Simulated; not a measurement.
Property card for CuSe$_{2}$

Method: DFT PBE, scalar-relativistic, plane waves, PAW.

Plane waves to 420 eV, a k mesh through Γ of 8×6×10 on the computed 6-atom cell and Gaussian smearing (0.10 eV); no spin polarisation.

The structure is relaxed at this level of theory with its symmetry kept.

```
Cu Se
1.0
     5.05716    0.00000    0.00000
     0.00000    6.21985    0.00000
     0.00000    0.00000    3.81421
Cu Se
2 4
Direct
  0.00000 0.00000 0.00000
  0.50000 0.50000 0.50000
  0.81234 0.61456 0.00000
  0.18766 0.38544 0.00000
  0.31234 0.88544 0.50000
  0.68766 0.11456 0.50000
```

```
Space group                                                       : Pnnm (No. 58)
Volume per atom                                                   : 20.00 Å³
Formation energy from the elements' standard states (uncorrected) : -0.087 eV/atom
Kohn–Sham band gap                                                : none (metal)
Density of states at the Fermi level                              : 3.18 states/eV per cell
Löwdin character within 0.5 eV of the Fermi level                 : Se 4p 70 %, Cu 3d 26 %
Bader charges (e)                                                 : Cu (2 in the cell) 0.45, Se (4 in the cell) -0.22
```

A ferromagnetic start lost its moments in a first run, so spin was left out; other magnetic orders weren't tried.

Cost: 1 run of about 4.2 core-minutes, on Arm Neoverse V1 (shared hosts).